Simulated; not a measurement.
BeNi: the effect of fixed moment

BeNi:

```
CELL_PARAMETERS angstrom
2.58700 0.00000 0.00000
0.00000 2.58700 0.00000
0.00000 0.00000 2.58700
ATOMIC_POSITIONS crystal
Ni 0.50000 0.50000 0.50000
Be 0.00000 0.00000 0.00000
```

The cell comes from a database or a generator and needn't be the stable form of this composition.

Alike in all runs:

| Item | Value |
| --- | --- |
| Program | unnamed code |
| Task | single point |
| Functional | PBE |
| Potentials or basis | built-in PAW |
| Cutoff | 420 eV (not typed: the program's choice for these potentials) |
| k mesh | 9 × 9 × 9 |
| Occupations | fermi-dirac, width 0.05 eV |

```csv
fixed moment,spin,starting moments,energy over the lowest run (meV/atom),pressure (GPa)
0,"collinear spin, program default start",-,0.0,5.4
0.2,"collinear spin, ferromagnetic start","[0.2, 0.0] μB",5.8,5.9
0.5,"collinear spin, ferromagnetic start","[0.5, 0.0] μB",?,?
0.8,"collinear spin, ferromagnetic start","[0.8, 0.0] μB",162.8,10.1
1,"collinear spin, ferromagnetic start","[1.0, 0.0] μB",262.7,12.4
1.2,"collinear spin, ferromagnetic start","[1.2, 0.0] μB",376.3,14.9
1.5,"collinear spin, ferromagnetic start","[1.5, 0.0] μB",595.3,19.2
2,"collinear spin, ferromagnetic start","[2.0, 0.0] μB",1159.8,28.0
```

**Question.** What does the run with fixed moment 0.5 give?

**Answer.** Energy over the lowest run 49.6 meV/atom; pressure 7.3 GPa.

Worked out: A parabola through the other rows of the energy over the lowest run, of slope 246 meV/atom per unit of fixed moment there, gives 48.2 meV/atom, against the run's 49.6. A parabola through the other rows of the pressure, of slope 7.07 GPa per unit of fixed moment there, gives 7.7 GPa, against the run's 7.3.

Caveats: the total moment is fixed, so each spin has its own Fermi level; the thresholds are loose for stress; the pressure on the cell as given is tens of GPa (some runs).

Run times: 8 timed runs behind this (PBE single point; inputs of 2 atoms) took 0.39 to 0.79 s of wall time each (median 0.68 s), on 2 threads of Intel Xeon 6975P-C (Granite Rapids). Launch command: `dft run input.yaml --threads 2 --pin off --max-ram 5632MiB --backend cpu --events-out ev --progress --plain --runs-dir out`. The hosts were shared, and the program was a development build.
